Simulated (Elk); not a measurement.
# Mo: eigenvalues along the path

```
Mo
1.0
    -1.59965    1.58381    1.58381
     1.58381   -1.59965    1.58381
     1.58381    1.58381   -1.59965
Mo
1
Cartesian
  0.0000 0.0000 0.0000
```

The cell is the one relaxed in the Materials Project (mp-129), not relaxed further here; entries there can be hypothetical. The listed cell was then made from it by scaling, straining or moving an atom.

Computed with DFT, PBE, all-electron APW+lo, Dirac cores, scalar-relativistic bands (Elk 11.2.3 with local patches).

Sampling and basis: a Γ-centred 13×13×13 k mesh, Fermi–Dirac smearing of 0.0544 eV, R·Kmax = 8 on the mean sphere radius, lmax = 10, no spin polarisation; no run of a second program bears this one out, and levels, gaps and moments can depend on Elk's basis and start.

Path points, in fractions of the reciprocal vectors: Γ (0.000, 0.000, 0.000), L (0.000, 0.000, 0.500), T (-0.500, 0.500, 0.500), P0 (-0.752, 0.248, 0.248), P2 (0.248, 0.248, 0.248), F (-0.500, 0.000, 0.500). Levels in eV from the Fermi level; bands 5 to 12, counted from the lowest band of the run. The gap is zero.

```
# k(1/Å) point b5 b6 b7 b8 b9 b10 b11 b12
0.000 Γ -7.31 -1.62 -1.39 -1.39 1.50 1.50 15.95 16.29
0.282 - -6.88 -1.62 -1.52 -1.10 1.17 1.51 16.31 16.96
0.564 - -5.83 -2.20 -1.66 0.06 0.85 1.56 16.29 17.30
0.846 - -5.09 -2.82 -1.25 1.10 1.72 1.81 14.75 15.27
1.128 - -5.21 -3.27 0.31 1.52 1.96 3.66 12.64 13.13
1.410 L -5.36 -3.42 1.48 1.52 2.08 4.56 11.38 12.50
1.689 - -5.05 -3.00 -0.53 0.85 4.22 4.49 11.22 13.68
1.968 - -4.49 -2.55 -1.76 0.07 4.30 6.42 10.82 15.20
2.247 - -4.63 -4.10 0.14 0.79 4.08 8.04 10.25 12.86
2.526 - -5.19 -5.10 2.35 2.64 3.92 8.86 9.49 10.42
2.805 T -5.44 -5.44 3.68 3.68 3.94 8.96 8.96 9.14
3.056 - -5.20 -5.20 2.50 3.40 3.40 9.30 9.30 9.76
3.306 - -4.53 -4.53 -0.02 2.80 2.80 9.95 9.95 10.25
3.556 - -3.61 -3.61 -2.20 2.28 2.28 10.24 10.29 10.29
3.807 - -3.55 -2.76 -2.76 2.03 2.03 10.03 10.17 10.17
4.057 - -3.94 -2.34 -2.34 2.10 2.10 9.81 10.06 10.06
4.307 - -3.46 -2.43 -2.43 2.24 2.24 9.60 10.49 10.49
4.558 P0 -2.77 -2.77 -2.60 2.25 2.25 9.55 11.30 11.40
4.840 - -3.40 -2.85 -2.15 2.18 2.25 9.05 10.21 11.69
5.122 - -3.96 -3.01 -1.90 1.72 2.28 7.03 11.21 12.74
5.404 - -4.07 -3.04 -1.90 0.84 2.39 4.88 12.70 14.49
5.685 - -3.93 -2.86 -1.55 -0.17 1.86 3.42 14.42 16.57
5.967 - -3.88 -2.66 -0.76 -0.75 0.72 3.20 15.76 18.37
6.249 - -3.93 -2.85 -1.36 -0.33 1.75 3.34 14.69 16.95
6.531 - -4.04 -3.07 -1.77 0.62 2.28 4.83 13.08 14.83
6.813 - -3.95 -3.05 -1.78 1.52 2.17 7.05 11.57 13.00
7.095 - -3.48 -2.89 -1.98 2.06 2.17 9.13 10.31 11.83
7.377 P2 -2.77 -2.77 -2.60 2.25 2.25 9.55 11.30 11.40
7.623 - -3.10 -3.10 -2.16 2.14 2.14 9.02 10.60 12.49
7.868 - -3.22 -3.22 -2.61 1.91 1.91 6.80 12.85 13.72
8.113 - -3.66 -3.03 -3.03 1.60 1.60 4.25 15.13 15.13
8.359 - -4.92 -2.54 -2.54 1.32 1.32 1.82 16.61 16.61
8.604 - -6.11 -1.94 -1.94 -0.08 1.21 1.21 16.95 17.44
8.850 - -6.98 -1.51 -1.51 -1.23 1.37 1.37 16.20 16.84
9.095 Γ -7.31 -1.62 -1.39 -1.39 1.50 1.50 15.95 16.29
9.374 - -6.89 -1.80 -1.50 -0.99 1.24 1.53 16.53 16.65
9.653 - -5.86 -2.32 -1.74 0.15 1.00 1.62 16.39 17.03
9.933 - -5.11 -2.90 -1.34 1.23 1.77 1.89 14.86 15.04
10.212 - -5.21 -3.33 0.22 1.58 2.08 3.60 12.41 13.28
10.491 F -5.35 -3.48 1.35 1.57 2.21 4.46 11.14 12.65
```

The Elk run behind this took 44 s on one thread of Arm Neoverse N1. Command: `OMP_NUM_THREADS=1 elk`. The host was shared, so the time is rough.
